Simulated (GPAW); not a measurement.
Runs of GPAW 26.7.0 on TiB2. The structure is hexagonal, space group P6/mmm (No. 191). Conventional cell: a = 3.029 Å, b = 3.029 Å, c = 3.228 Å, α = 90.00°, β = 90.00°, γ = 120.00°. Around Ti (site symmetry 6/mmm) lie 12 B at 2.38 Å. B (site symmetry -6m2) is surrounded by 3 B at 1.75 Å. 

```csv
task,level,potentials or basis,U,cell,k mesh,cutoff (eV),smearing,maxiter,k mesh for the DOS,dos width,convergence,optimizer,mesh quality,gap on the mesh (eV),pressure (GPa),relaxed volume (Å³/atom)
density of states,revPBE+D3,"the program's PAW data sets (release 1.2.1) made for this functional, pw",-,as given,6 × 6 × 5,680,fermi-dirac 0.01 eV,150,9 × 9 × 7,0.05 eV,-,-,coarse,none,-7.5,-
single point,PBE,"SG15 ONCV 1.2, pw",-,as given,8 × 8 × 7,800,fermi-dirac 0.05 eV,120,-,-,default,-,not flagged,none,-0.8,-
relaxation of cell and atoms,PBEsol+D3(BJ),"PAW data sets generated in the run's folder for this functional, pw",-,relaxed,7 × 7 × 6,800,fermi-dirac 0.05 eV,150,-,-,-,BFGS,not flagged,none,-0.1,8.16
electron localisation function,PBEint,"PAW data sets generated in the run's folder for this functional, pw",-,as given,6 × 6 × 5,680,fermi-dirac 0.01 eV,150,-,-,-,-,coarse,none,-2.4,-
Fermi surface,PBEint,"PAW data sets generated in the run's folder for this functional, pw",-,as given,6 × 6 × 5,680,fermi-dirac 0.01 eV,150,-,-,-,-,coarse,none,-2.4,-
relaxation of cell and atoms,PBEsol+D3,"PAW data sets generated in the run's folder for this functional, pw",-,relaxed,7 × 7 × 6,800,fermi-dirac 0.05 eV,150,-,-,-,BFGS,not flagged,none,0.0,(a)
```

Alike in all rows: no spin polarisation.

Estimate the missing entries.

(a) 8.24.

Caveats: some runs use coarse meshes; the cutoff is short for stress and forces, so pressures can be off by a GPa or more (some runs); pairwise dispersion overbinds metals, which lowers pressure and volume (some runs); the real-space grid changes only in steps as the cell moves (some runs).

A gap of «none» marks a metal or a gap under the smearing width.

Timing: 6 timed runs behind this needed 9.2 to 63 s of wall time each (median 28 s), on one thread of Arm Neoverse V2 or Intel Xeon Platinum 8259CL (Skylake/Cascade Lake). Of these: PBE single point, 37 s; PBEsol+D3 cell relaxation, 60 s; PBEsol+D3(BJ) cell relaxation, 63 s. This isn't a like-for-like benchmark. The hosts were shared with other jobs, which can slow a run.
